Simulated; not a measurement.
Runs of the program on LiCu2P2. Symmetry: I4/mmm, No. 139, tetragonal system. The conventional cell has a = 3.887 Å, b = 3.887 Å, c = 9.550 Å, α = 90.00°, β = 90.00°, γ = 90.00°. Cu (site symmetry -4m2) has 4 P at 2.35 Å as nearest neighbours. P (site symmetry 4mm) has 1 P at 2.14 Å and 4 Cu at 2.35 Å as nearest neighbours. Around Li (site symmetry 4/mmm) lie 8 P at 2.95 Å and 8 Cu at 3.08 Å.

| level | U | hubbard projectors | double counting | gap on the mesh (eV) | pressure (GPa) | largest force (eV/Å) |
| --- | --- | --- | --- | --- | --- | --- |
| r2SCAN+U | Cu d U = 2 eV | ortho-atomic (the default) | fll (the default) | none | (a) | 0.07 |
| r2SCAN+U | Cu d U = 6 eV | ortho-atomic (the default) | fll (the default) | none | -0.1 | 0.34 |
| r2SCAN+U | Cu d U = 1 eV | ortho-atomic (the default) | fll (the default) | none | -1.8 | (d) |
| r2SCAN+U | Cu d U = 8 eV | ortho-atomic (the default) | fll (the default) | none | 0.6 | 0.52 |
| r2SCAN+U | Cu d U = 4 eV | ortho-atomic (the default) | fll (the default) | none | -0.9 | 0.14 |
| r2SCAN | - | - | - | none | -2.1 | 0.29 |
| r2SCAN+U | Cu d U = 5 eV | ortho-atomic (the default) | fll (the default) | none | -0.5 | (c) |
| r2SCAN+U | Cu d U = 3 eV | ortho-atomic (the default) | fll (the default) | none | (b) | 0.04 |

Alike in all rows: task band structure; potentials or basis built-in PAW; no spin polarisation; cell as given; k mesh 10 × 10 × 10; cutoff (eV) 500; smearing fermi-dirac 0.05 eV.

**Question.** Fill in the values left out.

**Answer.** (a) -1.5; (b) -1.2; (c) 0.24; (d) 0.18.

Caveats: the PAW data sets come from PBE, with cores solved anew for the run's functional, which leaves a small shift of forces and pressure; U without spin polarisation on a metal has little footing (some runs); the U is typed as a test and isn't derived for this compound (some runs).

A k mesh can miss the band edges.

A gap of «none» marks a metal or a gap under the smearing width.

Not every run made on this cell is shown here.

Wall-clock times with 5 atoms in the input: r2SCAN+U band structure (7 runs), 15 to 23 s each; r2SCAN band structure, 18 s. They ran on 2 threads of Intel Xeon 6975P-C (Granite Rapids). Launch command: `dft run input.yaml --threads 2 --pin off --max-ram 5632MiB --backend cpu --events-out ev --progress --plain --runs-dir out`. The times give a sense of scale, and aren't a controlled comparison. The hosts were shared, so the times are rough. The program was a development build.
